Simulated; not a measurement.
The system is TiPd.

```
Pd Ti
1.0
     2.81471    0.00000    0.00000
     0.00000    2.81471    0.00000
     0.00000    0.00000    3.86576
Pd Ti
1 1
Direct
  0.50000 0.50000 0.50000
  0.00000 0.00000 0.00000
```

The cell comes from a database or a generator and needn't be the stable form of this composition.

Program: an electronic-structure code. Alike in all runs: task band structure; potentials or basis all-electron LAPW, scalar-relativistic; no spin polarisation; cell as given; k mesh 9 × 9 × 7; cutoff (eV) 253; smearing fermi-dirac 0.05 eV; basis error allowed 0.001 eV/atom.

Problem. Order these runs on this cell by their pressure, lowest first.
A. level LDA
B. level PBEsol
C. level r2SCAN

Solution. A (-9.1 GPa), B (-4.0 GPa), C (-0.2 GPa).

Timing: 3 timed runs behind this (inputs of 2 atoms) took 20 to 28 s of wall time each, on one thread of Arm Neoverse V2. The hosts were shared, and the program was a development build.
